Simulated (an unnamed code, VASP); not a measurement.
# Two plane-wave programs on H4C

INCAR

```
SYSTEM = H4C
  PREC = Accurate
  ENCUT = 520
  EDIFF = 1E-7
  ISMEAR = 0
  SIGMA = 0.05
  LREAL = .False.
  LASPH = .True.
  NELM = 100
  ALGO = Normal
  ISIF = 2
  LWAVE = .False.
  LCHARG = .False.
  GGA = CA
  NBANDS = 12
```

KPOINTS

```
Automatic mesh
0
Gamma
  6 6 6
  0 0 0
```

POSCAR

```
H4C
1.0
   -2.4789246809      2.4789246809      2.4789246809
    2.4789246809     -2.4789246809      2.4789246809
    2.4789246809      2.4789246809     -2.4789246809
H C
4 1
Direct
    0.0000000000      0.0000000000      0.7463128700
    0.7463128700      0.0000000000      0.0000000000
    0.0000000000      0.7463128700      0.0000000000
    0.2536871300      0.2536871300      0.2536871300
    0.0050425090      0.0050425090      0.0000000000
```

Input for the unnamed code:

```yaml
crystal:
  lattice:
    - [-2.4789246809, 2.4789246809, 2.4789246809]
    - [2.4789246809, -2.4789246809, 2.4789246809]
    - [2.4789246809, 2.4789246809, -2.4789246809]
  atoms:
    - { symbol: H, position: [0.0, 0.0, 0.74631287] }
    - { symbol: H, position: [0.74631287, 0.0, 0.0] }
    - { symbol: H, position: [0.0, 0.74631287, 0.0] }
    - { symbol: H, position: [0.25368713, 0.25368713, 0.25368713] }
    - { symbol: C, position: [0.005042509, 0.005042509, 0.0] }
basis:
  ecutwfc: 420
kpoints:
  mp_grid: { grid: [6, 6, 6] }
hamiltonian:
  xc: lda
scf:
  occupations: { method: gaussian, width: 0.05 }
output:
  forces: true
  stress: true
  eigenvalues: true
```

Change from the starting cell: all C atoms moved +0.025 Å, as atom 5 along Cartesian [0 0 1].

Alike in both runs: task single point; functional LDA; k mesh 6 × 6 × 6; occupations gaussian, width 0.05 eV; no spin polarisation.

```csv
,VASP,unnamed code
version,VASP 6.6.1,unnamed code
potentials or method,"VASP PAW LDA potentials, release 64 (H, C)","scalar-relativistic, plane waves, PAW"
plane-wave cutoff (eV),520,420
valence electrons in the cell,8,8
```

The unnamed code gave:

```
gap on the k mesh at the Fermi level (eV)       : 7.12
least direct gap on the mesh (eV)               : 7.12
pressure (GPa)                                  : 0.7
largest component of the traceless stress (GPa) : 1.53
rms of the force components (eV/Å)              : 0.444
```

Task: Which values does VASP return?

Result: gap on the k mesh at the Fermi level (eV): 7.12; least direct gap on the mesh (eV): 7.12; pressure (GPa): 0.7; largest component of the traceless stress (GPa): 1.53; rms of the force components (eV/Å): 0.452.

Atom by atom the forces differ by 0.024 eV/Å (rms over components).

Caveats: forces of over 1 eV/Å show positions far from the minimum, so gaps and moduli don't describe the material at rest. A k mesh can miss the band edges.

Time and hardware:

- unnamed code: 1.1 s of wall time on 1 thread (processor not recorded), started by `dft run input.yaml --threads 1 --pin off --max-ram 1228MiB --backend cpu --events-out ev --progress --plain --runs-dir out`.

Each time is that of a single run on a host shared with other jobs, which can slow it. A time includes anything else that the run computed. The unnamed code was a development build.
